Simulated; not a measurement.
Substitutions in Hg

The calculation used DFT PBE, scalar-relativistic, plane waves, PAW. Settings: 420 eV cutoff, 12×6×12 k-mesh, Gaussian smearing of 0.02 eV, no spin polarisation.

Starting point, cell and atoms relaxed:

```
CELL_PARAMETERS angstrom
3.59713 0.00000 -0.00414
0.00000 5.58738 0.00000
-1.79507 0.00000 3.12443
ATOMIC_POSITIONS crystal
Hg 0.66592 0.25000 0.83185
Hg 0.33408 0.75000 0.16815
```

Each substitution replaces an element on all its sites; cell and atoms are then relaxed within the symmetry of the start. The crystals needn't be the stable forms of their compositions. Lengths are those of the primitive cell. Mesh and smearing follow each crystal's size and gap, and all runs are without spin polarisation.

Spin-orbit coupling is left out, which matters for the bands and energies of heavy elements.

Question: Give the relaxed structure after Hg→Au.

Answer:
```
CELL_PARAMETERS angstrom
2.87294 0.00000 -0.03420
0.00000 4.89023 0.00000
-1.46457 0.00000 2.58105
ATOMIC_POSITIONS crystal
Au 0.65618 0.25000 0.82580
Au 0.34382 0.75000 0.17420
```
Symmetry: P2_1/m, No. 11, monoclinic system. Conventional cell: a = 2.873 Å, b = 4.890 Å, c = 2.910 Å, α = 90.00°, β = 118.26°, γ = 90.00°. Au (site symmetry m) is surrounded by 12 Au at 2.87 to 2.98 Å.

Question: Give the relaxed structure after Hg→Tl.

Answer:
```
CELL_PARAMETERS angstrom
3.64264 0.00000 -0.00415
0.00000 5.48953 0.00000
-1.81775 0.00000 3.15761
ATOMIC_POSITIONS crystal
Tl 0.66659 0.25000 0.83318
Tl 0.33341 0.75000 0.16682
```
It takes space group P6_3/mmc (No. 194, hexagonal). Conventional cell: a = 3.643 Å, b = 3.643 Å, c = 5.490 Å, α = 90.00°, β = 90.00°, γ = 120.00°. Tl (site symmetry -6m2) has 12 Tl at 3.46 to 3.64 Å as nearest neighbours.

Run times: 6 of the runs behind this (inputs of 2 atoms) took 24 s to 2.2 min of wall time each (median 45 s), on one thread (processor not recorded). Launch command: `dft run input.yaml --threads 1 --pin off --max-ram 1331MiB --backend cpu --events-out ev --progress --plain --runs-dir out`. The program was a development build.
